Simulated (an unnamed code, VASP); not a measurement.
W2C in VASP and in the unnamed code

```
W C
1.0
     3.06096    0.00000    0.00000
    -1.53048    2.65087    0.00000
     0.00000    0.00000    4.68244
W C
2 1
Direct
  0.66667 0.33333 0.74701
  0.33333 0.66667 0.25299
  0.00000 0.00000 0.00000
```

Alike in both runs: functional PBE; k mesh 9 × 9 × 4; occupations gaussian, width 0.1 eV; no spin polarisation.

The unnamed code relaxed the structure, and its values are those at the end. VASP's run is a single point on that final structure, the one shown.

|  | VASP | unnamed code |
| --- | --- | --- |
| version | VASP 6.6.1 | unnamed code |
| potentials or method | VASP PAW PBE potentials, release 64 (W_sv, C) | scalar-relativistic, plane waves, PAW |
| plane-wave cutoff (eV) | 520 | 420 |
| valence electrons in the cell | 32 | 32 |

```tsv
	VASP	unnamed code	unnamed code less VASP
gap on the k mesh at the Fermi level (eV)	none	none	-
pressure (GPa)	0.8	0.0	-0.79
rms of the force components (eV/Å)	0.014	0.011	-0.0036
```

A gap of «none» marks a metal or a gap that the smearing closes.

Spin-orbit coupling is left out, which matters for the levels of W.
